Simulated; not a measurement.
Theory: DFT PBE, scalar-relativistic, plane waves, PAW.

Levels along Γ–M–K–Γ–A–L–H–A | L–M | H–K, in eV from the Fermi level, sorted by energy at each point. Points in fractions of the primitive reciprocal vectors: Γ (0.000 0.000 0.000), M (0.500 0.000 0.000), K (0.333 0.333 0.000), A (0.000 0.000 0.500), L (0.500 0.000 0.500), H (0.333 0.333 0.500).
```csv
point,"k (1/Å, with 2π)",band 34,band 35,band 36,band 37,band 38,band 39,band 40
Γ,0.000,-2.34,-1.99,-1.63,1.62,1.87,1.87,2.06
-,0.120,-2.34,-1.98,-1.58,1.06,1.57,1.67,2.63
-,0.241,-2.35,-1.98,-1.51,0.10,0.92,1.79,3.12
-,0.362,-2.37,-2.03,-1.50,-0.71,0.19,1.86,2.91
-,0.482,-2.41,-2.25,-1.54,-1.25,-0.54,1.81,2.16
-,0.603,-2.56,-2.45,-1.65,-1.57,-1.21,1.53,1.71
-,0.723,-2.74,-2.42,-1.98,-1.77,-1.63,1.24,1.51
M,0.844,-2.76,-2.26,-2.17,-2.14,-1.65,1.15,1.43
-,0.913,-2.76,-2.44,-2.29,-1.97,-1.52,1.16,1.47
-,0.983,-2.77,-2.64,-2.55,-1.73,-1.33,1.18,1.56
-,1.052,-2.83,-2.79,-2.78,-1.48,-1.16,1.21,1.66
-,1.122,-2.99,-2.95,-2.80,-1.24,-1.03,1.24,1.72
-,1.192,-3.07,-3.01,-2.83,-1.04,-0.93,1.26,1.75
-,1.261,-3.09,-2.97,-2.87,-0.89,-0.86,1.25,1.73
K,1.331,-3.10,-2.92,-2.92,-0.84,-0.84,1.22,1.70
-,1.470,-3.05,-2.89,-2.85,-1.01,-0.88,1.46,1.74
-,1.609,-2.87,-2.60,-2.56,-1.25,-0.90,1.98,2.04
-,1.748,-2.65,-2.20,-2.02,-1.33,-0.79,2.40,2.68
-,1.887,-2.47,-1.96,-1.61,-0.96,-0.35,2.63,3.02
-,2.027,-2.37,-1.95,-1.51,-0.11,0.48,2.17,3.07
-,2.166,-2.34,-1.98,-1.57,0.93,1.36,1.81,2.69
Γ,2.305,-2.34,-1.99,-1.63,1.62,1.87,1.87,2.06
-,2.390,-2.34,-2.29,-1.25,1.41,1.89,1.89,2.25
-,2.474,-2.34,-2.34,-0.74,1.14,1.95,1.95,2.55
-,2.559,-2.34,-2.34,-0.40,1.09,2.05,2.05,2.85
-,2.643,-2.37,-2.37,-0.40,1.43,2.18,2.18,3.19
-,2.728,-2.41,-2.41,-0.56,1.92,2.31,2.31,3.63
-,2.812,-2.46,-2.46,-0.71,2.30,2.40,2.40,3.58
A,2.897,-2.49,-2.49,-0.76,2.44,2.44,2.44,3.49
-,3.017,-2.54,-2.51,-0.64,1.73,2.34,2.38,3.45
-,3.138,-2.67,-2.57,-0.37,0.76,1.89,2.07,2.63
-,3.258,-2.85,-2.62,-0.36,-0.02,1.17,1.61,2.48
-,3.379,-3.00,-2.64,-0.99,-0.70,1.02,1.31,2.30
-,3.499,-3.06,-2.61,-1.75,-1.18,0.47,1.67,2.15
-,3.620,-3.05,-2.55,-2.33,-1.45,0.08,1.87,2.08
L,3.740,-3.03,-2.58,-2.52,-1.53,-0.06,1.92,2.06
-,3.810,-3.04,-2.56,-2.50,-1.54,-0.21,1.56,2.46
-,3.880,-3.07,-2.53,-2.47,-1.57,-0.56,1.19,2.94
-,3.949,-3.11,-2.47,-2.44,-1.62,-0.97,0.87,3.44
-,4.019,-3.14,-2.43,-2.39,-1.71,-1.36,0.63,3.94
-,4.088,-2.97,-2.45,-2.30,-1.82,-1.70,0.47,4.45
-,4.158,-2.76,-2.50,-2.19,-1.97,-1.94,0.38,4.96
H,4.228,-2.59,-2.59,-2.13,-2.05,-2.05,0.36,5.41
-,4.367,-2.83,-2.68,-2.13,-1.79,-1.74,0.44,4.49
-,4.506,-2.99,-2.82,-1.88,-1.45,-1.07,0.64,3.48
-,4.645,-2.90,-2.86,-1.15,-1.03,-0.34,0.95,2.57
-,4.784,-2.81,-2.74,-0.50,-0.05,0.20,1.42,2.11
-,4.923,-2.70,-2.61,-0.29,0.65,1.17,2.11,2.57
-,5.063,-2.56,-2.52,-0.60,1.62,2.10,2.56,3.33
A,5.202,-2.49,-2.49,-0.76,2.44,2.44,2.44,3.49
L,5.202,-3.03,-2.58,-2.52,-1.53,-0.06,1.92,2.06
-,5.286,-3.02,-2.58,-2.52,-1.53,-0.19,1.93,2.21
-,5.371,-3.02,-2.60,-2.52,-1.51,-0.50,1.94,2.58
-,5.455,-3.00,-2.61,-2.51,-1.49,-0.87,1.91,2.53
-,5.540,-2.98,-2.61,-2.50,-1.46,-1.26,1.82,2.19
-,5.625,-2.91,-2.55,-2.46,-1.63,-1.46,1.63,1.73
-,5.709,-2.80,-2.37,-2.35,-1.94,-1.54,1.29,1.51
M,5.794,-2.76,-2.26,-2.17,-2.14,-1.65,1.15,1.43
H,5.794,-2.59,-2.59,-2.13,-2.05,-2.05,0.36,5.41
-,5.878,-2.60,-2.60,-2.16,-2.02,-2.02,0.39,5.14
-,5.963,-2.65,-2.65,-2.26,-1.94,-1.94,0.47,4.62
-,6.047,-2.72,-2.72,-2.40,-1.79,-1.79,0.61,4.05
-,6.132,-2.79,-2.79,-2.59,-1.58,-1.58,0.78,3.27
-,6.216,-2.85,-2.85,-2.80,-1.28,-1.28,0.97,2.52
-,6.301,-3.02,-2.90,-2.90,-0.98,-0.98,1.15,1.94
K,6.386,-3.10,-2.92,-2.92,-0.84,-0.84,1.22,1.70
```

The cell has space group P-3m1, 5 atoms and 75 electrons in the valence of the PAW potentials, and holds 2 elements, among them Pt; it is relaxed at this level.

Cutoff 420 eV, k mesh 12×12×8. No spin polarisation.

Q: Which material gives these bands?

A: Ga₃Pt₂, conventional cell a = 4.300 Å, b = 4.300 Å, c = 5.309 Å, α = 90.00°, β = 90.00°, γ = 120.00°. Other compounds weren't ruled out.

Spin-orbit coupling is left out, which matters for the bands of heavy elements.

It was relaxed from a cell as deposited in COD.

Wall time of the runs with 5 atoms in the input, where recorded: PBE single point, 2.6 min; PBE cell relaxation, 3.3 min. They ran on one thread of Intel Xeon Platinum 8259CL (Skylake/Cascade Lake). Launch command: `dft run input.yaml --threads 1 --pin off --max-ram 2560MiB --backend cpu --events-out ev --progress --plain --runs-dir out`. This isn't a like-for-like benchmark. The hosts were shared, and the program was a development build.
